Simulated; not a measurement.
Zr2S4N, a slab with vacuum:

```
CELL_PARAMETERS angstrom
7.26000 0.00000 0.00000
-3.63000 6.28734 0.00000
0.00000 0.00000 21.06414
ATOMIC_POSITIONS crystal
S 0.33333 0.16667 0.37979
S 0.33333 0.66667 0.37979
S 0.83333 0.16667 0.37979
S 0.83333 0.66667 0.37979
Zr 0.00000 0.00000 0.44900
Zr 0.00000 0.50000 0.44900
Zr 0.50000 0.00000 0.44900
Zr 0.50000 0.50000 0.44900
S 0.16667 0.33333 0.51821
S 0.16667 0.83333 0.51821
S 0.66667 0.33333 0.51821
S 0.66667 0.83333 0.51821
N 0.91667 0.83333 0.59037
N 0.91002 0.68000 0.59742
```

The cell isn't the ideal one: N2 (tilted) over a bridge site of the (0 0 1) slab of ZrS2, cut from the database cell, not relaxed.

Base run:

- Program: an electronic-structure code
- Functional: PBEsol
- Potentials or basis: built-in PAW
- Cutoff: 420 eV (not typed: the program's choice for these potentials)
- k mesh: 4 × 4 × 1
- Occupations: fermi-dirac, width 0.05 eV
- Spin: no spin polarisation

Its results: band gap on the k mesh 0.88 eV, direct; largest force 3.477 eV/Å.

Q: After a change of settings the same cell gave: band gap on the k mesh 1.00 eV, direct; largest force 3.544 eV/Å. Which change was it?
A. functional from PBEsol to RPBE
B. functional from PBEsol to LDA
C. functional from PBEsol to r2SCAN; cutoff from 420 eV (not typed: the program's choice for these potentials) to 500 eV (not typed: the program's choice for these potentials)

A: A.

Caveats: the PAW data sets come from PBE, with cores solved anew for the run's functional, which leaves a small shift of forces and pressure.

Run times: 7 timed runs behind this (inputs of 14 atoms) took 67 s to 2.5 min of wall time each (median 73 s), on 4 threads of Arm Neoverse V2. Among them: RPBE band structure, 69 s; PBEsol band structure, 69 s; PBE band structure, 73 s; r2SCAN band structure, 2 min; LDA band structure, 2.4 min. This isn't a like-for-like benchmark. The hosts were shared with other jobs. The program was a development build.
